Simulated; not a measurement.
**MnRh: the effect of functional**

The system is MnRh.

```
Rh Mn
1.0
     2.76028    0.00000    0.00000
     0.00000    2.76028    0.00000
     0.00000    0.00000    3.53611
Rh Mn
1 1
Direct
  0.50000 0.50000 0.50000
  0.00000 0.00000 0.00000
```

The cell isn't the ideal one: volume scaled by 0.98.

Alike in all runs:

```yaml
Program: an electronic-structure code
Task: single point
Potentials_or_basis: built-in PAW
k_mesh: 10 × 10 × 8
Occupations: fermi-dirac, width 0.05 eV
Spin: collinear spin, ferromagnetic start
Starting_moments: "[0.6, 4.0] μB"
```

Problem. One run gave: pressure 7.8 GPa; moment 3.94 μB. Which functional did it use?
A. r2SCAN
B. PBEsol
C. LDA

Solution. A.

```csv
functional,cutoff,pressure (GPa),moment (μB)
LDA,420 eV (not typed: the program's choice for these potentials),-14.6,2.98
PBEsol,420 eV (not typed: the program's choice for these potentials),-5.9,3.20
r2SCAN,500 eV (not typed: the program's choice for these potentials),7.8,3.94
```

Caveats: the PAW data sets come from PBE, with cores solved anew for the run's functional, which leaves a small shift of forces and pressure; the magnetic or orbital state may not be the lowest (some runs).

Runs at the PBE level aren't shown here.

Wall time of the runs with 2 atoms in the input: LDA single point, 12 s; PBEsol single point, 27 s; r2SCAN single point, 28 s. They ran on one thread of Intel Xeon at 2.3 GHz. This isn't a like-for-like benchmark. The hosts were shared with other jobs. The program was a development build.
